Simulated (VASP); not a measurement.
# Si (a cell with a defect) in VASP: further runs

Runs on Si (a cell with a defect). Level: PBEsol. Tasks: single point, relaxation of the atoms.

All numbers are computed with VASP 6.6.1; they aren't measurements. Logs are shortened: lines on timing, memory, paths and dates and some standing lists are left out, and cuts for length are marked.

## Step 1: The crystal as given

The cell holds a defect, 23 atoms: a = 11.534 Å, b = 7.689 Å, c = 7.689 Å, α = 60.00°, β = 60.00°, γ = 60.00°.

## Step 2: Single point, PBEsol, collinear spin, ferromagnetic start

Contents of INCAR:

```
SYSTEM = Si
  ALGO = Normal
  EDIFF = 1E-5
  ENCUT = 350
  GGA = PS
  ISIF = 2
  ISMEAR = 0
  ISPIN = 2
  KPAR = 4
  LASPH = .TRUE.
  LCHARG = .FALSE.
  LORBIT = 11
  LREAL = Auto
  LWAVE = .FALSE.
  MAGMOM = 0 0 0 0 0 0 0 0 0 0 0 0.75 0.75 0.75 0 0 0 0 0 0.75 0 0 0
  NELECT = 91.0
  NELM = 120
  NUPDOWN = 3
  PREC = Accurate
  SIGMA = 0.03
```

Contents of KPOINTS:

```
k-points
0
G
  2 3 3
  0 0 0
```

Contents of POSCAR:

```
Si
1.0
    0.0000000000      8.1555000000      8.1555000000
    5.4370000000      0.0000000000      5.4370000000
    5.4370000000      5.4370000000      0.0000000000
Si
23
Direct
    0.0000000000      0.0000000000      0.5000000000
    0.0000000000      0.5000000000      0.0000000000
    0.0000000000      0.5000000000      0.5000000000
    0.3333330000      0.0000000000      0.0000000000
    0.3333330000      0.0000000000      0.5000000000
    0.3333330000      0.5000000000      0.0000000000
    0.3333330000      0.5000000000      0.5000000000
    0.6666670000      0.0000000000      0.0000000000
    0.6666670000      0.0000000000      0.5000000000
    0.6666670000      0.5000000000      0.0000000000
    0.6666670000      0.5000000000      0.5000000000
    0.0833333333      0.1250000000      0.1250000000
    0.0833333333      0.1250000000      0.6250000000
    0.0833333333      0.6250000000      0.1250000000
    0.0833333333      0.6250000000      0.6250000000
    0.4166663333      0.1250000000      0.1250000000
    0.4166663333      0.1250000000      0.6250000000
    0.4166663333      0.6250000000      0.1250000000
    0.4166663333      0.6250000000      0.6250000000
    0.7500003333      0.1250000000      0.1250000000
    0.7500003333      0.1250000000      0.6250000000
    0.7500003333      0.6250000000      0.1250000000
    0.7500003333      0.6250000000      0.6250000000
```

Potentials or basis: VASP PAW PBE potentials, release 64 (Si).

Launch:

```sh
cat potpaw_PBE.64/Si/POTCAR > POTCAR
mpirun -np 4 vasp_std > vasp.out
```

OUTCAR:

```text
SYSTEM = Si
   EDIFF = 1E-5
   ENCUT = 350
   GGA = PS
   ISIF = 2
   ISMEAR = 0
   ISPIN = 2
   LASPH = .TRUE.
   LORBIT = 11
   LREAL = Auto
   NELECT = 91.0
   NELM = 120
   NUPDOWN = 3
   PREC = Accurate

 ion  position               nearest neighbor table
   1  0.000  0.000  0.500-  21 2.35  13 2.35  15 2.35  12 2.35
   2  0.000  0.500  0.000-  22 2.35  14 2.35  12 2.35  15 2.35
   3  0.000  0.500  0.500-  23 2.35  15 2.35  13 2.35  14 2.35
   4  0.333  0.000  0.000-  12 2.35  16 2.35  18 2.35  17 2.35
   5  0.333  0.000  0.500-  13 2.35  17 2.35  19 2.35  16 2.35
   6  0.333  0.500  0.000-  14 2.35  18 2.35  16 2.35  19 2.35
   7  0.333  0.500  0.500-  15 2.35  19 2.35  17 2.35  18 2.35
   8  0.667  0.000  0.000-  20 2.35  21 2.35  22 2.35  16 2.35
   9  0.667  0.000  0.500-  21 2.35  20 2.35  23 2.35  17 2.35
  10  0.667  0.500  0.000-  22 2.35  20 2.35  23 2.35  18 2.35
  11  0.667  0.500  0.500-  23 2.35  22 2.35  21 2.35  19 2.35
  12  0.083  0.125  0.125-   4 2.35   2 2.35   1 2.35
  13  0.083  0.125  0.625-   5 2.35   1 2.35   3 2.35
  14  0.083  0.625  0.125-   6 2.35   2 2.35   3 2.35
  15  0.083  0.625  0.625-   7 2.35   3 2.35   1 2.35   2 2.35
  16  0.417  0.125  0.125-   4 2.35   6 2.35   5 2.35   8 2.35
  17  0.417  0.125  0.625-   5 2.35   7 2.35   4 2.35   9 2.35
  18  0.417  0.625  0.125-   6 2.35   4 2.35   7 2.35  10 2.35
  19  0.417  0.625  0.625-   7 2.35   5 2.35   6 2.35  11 2.35
  20  0.750  0.125  0.125-   8 2.35   9 2.35  10 2.35
  21  0.750  0.125  0.625-   1 2.35   9 2.35   8 2.35  11 2.35
  22  0.750  0.625  0.125-   2 2.35  10 2.35   8 2.35  11 2.35
  23  0.750  0.625  0.625-   3 2.35  11 2.35  10 2.35   9 2.35

  LATTYP: Found a face centered orthorhombic cell.
 ALAT       =     7.6890791386
 B/A-ratio  =     1.7320508076
 C/A-ratio  =     2.4494897428

  Lattice vectors:

 A1 = (   0.0000000000,   8.1555000000,   8.1555000000)
 A2 = (  -5.4370000000,   2.7185000000,   8.1555000000)
 A3 = (   5.4370000000,   0.0000000000,   5.4370000000)

Analysis of symmetry for initial positions (statically):
=====================================================================
 Subroutine PRICEL returns:
 Original cell was already a primitive cell.

 Routine SETGRP: Setting up the symmetry group for a
 face centered orthorhombic supercell.

 Subroutine GETGRP returns: Found  2 space group operations
 (whereof  2 operations were pure point group operations)
 out of a pool of  8 trial point group operations.

The static configuration has the point symmetry C_1h.

Analysis of symmetry for dynamics (positions and initial velocities):
=====================================================================
 Subroutine PRICEL returns:
 Original cell was already a primitive cell.

 Routine SETGRP: Setting up the symmetry group for a
 face centered orthorhombic supercell.

 Subroutine GETGRP returns: Found  2 space group operations
 (whereof  2 operations were pure point group operations)
 out of a pool of  8 trial point group operations.

The dynamic configuration has the point symmetry C_1h.

Analysis of structural, dynamic, and magnetic symmetry:
=====================================================================
 Subroutine PRICEL returns:
 Original cell was already a primitive cell.

 Routine SETGRP: Setting up the symmetry group for a
 face centered orthorhombic supercell.

 Subroutine GETGRP returns: Found  2 space group operations
 (whereof  2 operations were pure point group operations)
 out of a pool of  8 trial point group operations.

The overall configuration has the point symmetry C_1h.

 Subroutine INISYM returns: Found  2 space group operations
 (whereof  2 operations are pure point group operations),
 and found     1 'primitive' translations

----------------------------------------------------------------------------------------

                                     Primitive cell

  volume of cell :     482.1690

  direct lattice vectors                    reciprocal lattice vectors
     0.000000000  8.155500000  8.155500000    -0.061308320  0.061308320  0.061308320
     5.437000000  0.000000000  5.437000000     0.091962479 -0.091962479  0.091962479
     5.437000000  5.437000000  0.000000000     0.091962479  0.091962479 -0.091962479

[... 97 lines left out ...]
   dimension x,y,z NGXF=   140 NGYF=   96 NGZF=   96
   ions per type =              23
   NGX,Y,Z   is equivalent  to a cutoff of  10.09, 10.38, 10.38 a.u.
   NGXF,Y,Z  is equivalent  to a cutoff of  20.18, 20.76, 20.76 a.u.
 SYSTEM =  Si
   PREC   = accura    normal or accurate (medium, high low for compatibility)
   ISTART =      0    job   : 0-new  1-cont  2-samecut
   ICHARG =      2    charge: 1-file 2-atom 10-const
   ISPIN  =      2    spin polarized calculation?
   LNONCOLLINEAR =      F non collinear calculations
   LSORBIT =      F    spin-orbit coupling
   LASPH  =      T    aspherical Exc in radial PAW
   ENCUT  =  350.0 eV  25.72 Ry    5.07 a.u.  17.59 11.73 11.73*2*pi/ulx,y,z
   NELM   =    120;   NELMIN=  2; NELMDL= -5     # of ELM steps
   EDIFF  = 0.1E-04   stopping-criterion for ELM
   LREAL  =      T    real-space projection
   EDIFFG = 0.1E-03   stopping-criterion for IOM
   NSW    =      0    number of steps for IOM
   IBRION =     -1    ionic relax: 0-MD 1-quasi-New 2-CG
   NFREE  =      0    steps in history (QN), initial steepest desc. (CG)
   ISIF   =      2    stress and relaxation
   ISYM   =      2    0-nonsym 1-usesym 2-fastsym
   POTIM  = 0.5000    time-step for ionic-motion
   TEBEG  =    0.0;   TEEND  =   0.0 temperature during run
   PSTRESS=    0.0 pullay stress
   NELECT =      91.0000    total number of electrons
   NUPDOWN=       3.0000    fix difference up-down
   EMIN   =  10.00;   EMAX   =-10.00  energy-range for DOS
   EFERMI =   0.00;   METHOD = LEGACY
   ISMEAR =     0;   SIGMA  =   0.03  broadening in eV -4-tet -1-fermi 0-gaus
   EFERMI_NEDOS =   21; number of points for ismear=-14 and -15
   IALGO  =     38    algorithm
   IMIX   =      4    mixing-type and parameters
     AMIX     =   0.40;   BMIX     =  1.00
     AMIX_MAG =   1.60;   BMIX_MAG =  1.00
  volume/ion in A,a.u.               =      20.96       141.47
  Fermi-wavevector in a.u.,A,eV,Ry     =   0.939050  1.774548 11.997829  0.881816
  Thomas-Fermi vector in A             =   2.066324
   LORBIT       =     11    0 simple, 1 ext, 2 COOP (PROOUT), +10 PAW based schemes
   GGA     = PS    functional components
   LHFCALC =     F    Hartree Fock is set to
   AEXX    =    0.0000 exact exchange contribution
   IVDW    =     0    specifies the selected vdW correction
   LEPSILON=     F    determine dielectric tensor
   LRPA    =     F    only Hartree local field effects (RPA)
 spin polarized calculation
 Gauss-broadening in eV      SIGMA  =   0.03
  energy-cutoff  :      350.00
  volume of cell :      482.17
 maximum number of plane-waves:      7219
   NGX = 35   NGY = 23   NGZ = 23

 number of electron      90.9999991 magnetization       3.0000000

 Free energy of the ion-electron system (eV)
  ---------------------------------------------------
  ext. energy  EPLUGINS =         0.00000000
  ---------------------------------------------------
  free energy    TOTEN  =      -132.93847879 eV

  energy without entropy =     -132.93315420  energy(sigma->0) =     -132.93581650

 E-fermi :   4.6550     XC(G=0):  -9.3406

 val. band max:        5.7467760358   @ k =   0.0000   0.3333   0.0000
 cond. band min:       4.6628861468   @ k =   0.0000   0.3333   0.0000
 fundamental gap:     -1.0838898890
 Fermi energy:         5.8105307073

 spin component 1

 k-point     1 :       0.0000    0.0000    0.0000
  band No.  band energies     occupation
      1      -6.5620      1.00000
      2      -5.2706      1.00000
      3      -5.1145      1.00000
      4      -4.3154      1.00000
      5      -4.2663      1.00000
      6      -4.1691      1.00000
[... 469 lines left out ...]
     56       8.5028      0.00000
     57       8.6509      0.00000
 Fermi energy:         4.6550282959

 spin component 2

 k-point     1 :       0.0000    0.0000    0.0000
  band No.  band energies     occupation
      1      -6.4601      1.00000
      2      -5.1761      1.00000
      3      -4.9969      1.00000
      4      -4.2140      1.00000
      5      -4.1584      1.00000
      6      -4.0612      1.00000
[... 469 lines left out ...]
     56       8.6057      0.00000
     57       8.7579      0.00000
 [bands above 57 left out]

------------------------ aborting loop because EDIFF is reached ----------------------------------------

  FORCE on cell =-STRESS in cart. coord.  units (eV):
  Direction    XX          YY          ZZ          XY          YZ          ZX
  --------------------------------------------------------------------------------------
  -------------------------------------------------------------------------------------
  Total      -11.6273386    -12.3631757    -12.3631757     -0.7875072      0.5838553     -0.7875072
  in kB      -38.6359546    -41.0810342    -41.0810342     -2.6167719      1.9400662     -2.6167719
  external PRESSURE =     -40.2660077 kB  Pullay stress =       0.0000000 kB

 VOLUME and BASIS-vectors are now :
 -----------------------------------------------------------------------------
  energy-cutoff  :      350.00
  volume of cell :      482.17
      direct lattice vectors                 reciprocal lattice vectors
     0.000000000  8.155500000  8.155500000    -0.061308320  0.061308320  0.061308320
     5.437000000  0.000000000  5.437000000     0.091962479 -0.091962479  0.091962479
     5.437000000  5.437000000  0.000000000     0.091962479  0.091962479 -0.091962479

 POSITION                                       TOTAL-FORCE (eV/Angst)
 -----------------------------------------------------------------------------------
      2.71850      2.71850      0.00000        -0.010651     -0.027856     -0.087864
      2.71850      0.00000      2.71850        -0.010651     -0.087864     -0.027856
      5.43700      2.71850      2.71850         0.055134      0.000726      0.000726
      0.00000      2.71850      2.71850         0.041796     -0.156094     -0.156094
      2.71850      5.43700      2.71850         0.094665     -0.044460     -0.073329
      2.71850      2.71850      5.43700         0.094665     -0.073329     -0.044460
[... 15 lines left out ...]
      4.07775      6.79625      9.51475        -0.034690     -0.046517      0.068499
      6.79625      9.51475      9.51475         0.044124      0.037403      0.037403
 -----------------------------------------------------------------------------------
    total drift:                                0.001512     -0.000437     -0.000437

  FREE ENERGIE OF THE ION-ELECTRON SYSTEM (eV)
  ---------------------------------------------------
  free  energy   TOTEN  =      -132.9384787886 eV

  energy  without entropy=     -132.9331542018  energy(sigma->0) =     -132.93581650

 total charge

# of ion       s       p       d       tot
------------------------------------------
    1        0.756   0.912   0.000   1.668
    2        0.756   0.912   0.000   1.668
    3        0.755   0.912   0.000   1.667
    4        0.756   0.919   0.000   1.675
    5        0.753   0.920   0.000   1.673
    6        0.753   0.920   0.000   1.673
[... 15 lines left out ...]
   22        0.754   0.921   0.000   1.675
   23        0.754   0.921   0.000   1.675
--------------------------------------------------
tot         17.513  20.730   0.000  38.243

 magnetization (x)

# of ion       s       p       d       tot
------------------------------------------
    1        0.002   0.019   0.000   0.021
    2        0.002   0.019   0.000   0.021
    3        0.002   0.019   0.000   0.021
    4        0.006   0.038   0.000   0.044
    5        0.002   0.025   0.000   0.027
    6        0.002   0.025   0.000   0.027
[... 15 lines left out ...]
   22        0.001   0.028   0.000   0.030
   23        0.001   0.029   0.000   0.031
--------------------------------------------------
tot          0.157   1.002   0.000   1.159
```

It took 61 s on 4 MPI ranks of Intel Xeon 6975P-C (Granite Rapids), shared host; peak memory 0.57 GiB.

Results:

* Free energy: -132.9385 eV
* Largest force: 0.225 eV/Å
* Net moment: 3.00 μB per cell
* Site moments: Si +0.02, +0.04, +0.03, +0.13, +0.14, +0.05, +0.20 μB
* Valence electrons inside the program's atomic spheres: Si 1.67, 1.68, 1.61, 1.63

Forces in eV/Å, atoms in the order of the input:
```
Si  -0.011 -0.028 -0.088
Si  -0.011 -0.088 -0.028
Si   0.055  0.001  0.001
Si   0.042 -0.156 -0.156
Si   0.095 -0.044 -0.073
Si   0.095 -0.073 -0.044
Si  -0.021 -0.017 -0.017
Si   0.023  0.107  0.107
Si  -0.056 -0.100  0.087
Si  -0.056  0.087 -0.100
Si  -0.002 -0.024 -0.024
Si  -0.086 -0.013 -0.013
Si   0.005  0.150 -0.012
Si   0.005 -0.012  0.150
Si   0.064 -0.023 -0.023
Si  -0.017  0.011  0.011
Si  -0.040  0.068 -0.001
Si  -0.040 -0.001  0.068
Si   0.013  0.031  0.031
Si  -0.032  0.064  0.064
Si  -0.035  0.068 -0.047
Si  -0.035 -0.047  0.068
Si   0.044  0.037  0.037
```

Caveat: the cell is charged against a uniform background, so pressure and absolute levels hang on convention; the PAW data sets were made with another functional, which shifts forces and pressure a little; the cell was measured hot, at 618 K; the total moment is fixed, so each spin has its own Fermi level.

## Step 3: Single point, PBEsol, collinear spin, ferromagnetic start

Edit INCAR of step 2 so:

```diff
@@ -14,6 +14,6 @@
   LWAVE = .FALSE.
-  MAGMOM = 0 0 0 0 0 0 0 0 0 0 0 0.75 0.75 0.75 0 0 0 0 0 0.75 0 0 0
+  MAGMOM = 0 0 0 0 0 0 0 0 0 0 0 0.25 0.25 0.25 0 0 0 0 0 0.25 0 0 0
   NELECT = 91.0
   NELM = 120
-  NUPDOWN = 3
+  NUPDOWN = 1
   PREC = Accurate
```

KPOINTS is that of step 2.

POSCAR is that of step 2.

Potentials or basis: VASP PAW PBE potentials, release 64 (Si).

Launch:

```sh
cat potpaw_PBE.64/Si/POTCAR > POTCAR
mpirun -np 4 vasp_std > vasp.out
```

Run time: 56 s. Hardware: 4 MPI ranks of Intel Xeon 6975P-C (Granite Rapids), shared host; peak memory 0.56 GiB.

It converged, with:

```yaml
Free_energy: -133.8133 eV
Largest_force: 0.450 eV/Å
Net_moment: 1.00 μB per cell
Site_moments: Si +0.00, +0.01, +0.06, +0.05, +0.07 μB
Valence_electrons_inside_the_program's_atomic_spheres: Si 1.67, 1.68, 1.61
```

Forces in eV/Å, atoms in the order of the input:
```
Si   0.003  0.045 -0.240
Si   0.003 -0.240  0.045
Si   0.270 -0.008 -0.008
Si  -0.130 -0.050 -0.050
Si   0.112  0.156 -0.132
Si   0.112 -0.132  0.156
Si   0.021  0.004  0.004
Si  -0.214  0.280  0.280
Si  -0.171  0.204  0.164
Si  -0.171  0.164  0.204
Si   0.035 -0.012 -0.012
Si   0.130 -0.007 -0.007
Si  -0.051 -0.158  0.048
Si  -0.051  0.048 -0.158
Si  -0.038  0.016  0.016
Si   0.231 -0.085 -0.085
Si   0.000 -0.201  0.059
Si   0.000  0.059 -0.201
Si  -0.073  0.008  0.008
Si  -0.032 -0.005 -0.005
Si   0.015 -0.083  0.009
Si   0.015  0.009 -0.083
Si  -0.015 -0.013 -0.013
```

Caveat: the cell is charged against a uniform background, so pressure and absolute levels hang on convention; the PAW data sets were made with another functional, which shifts forces and pressure a little; the cell was measured hot, at 618 K; the total moment is fixed, so each spin has its own Fermi level.

(Part 1 of 2 ends here.)
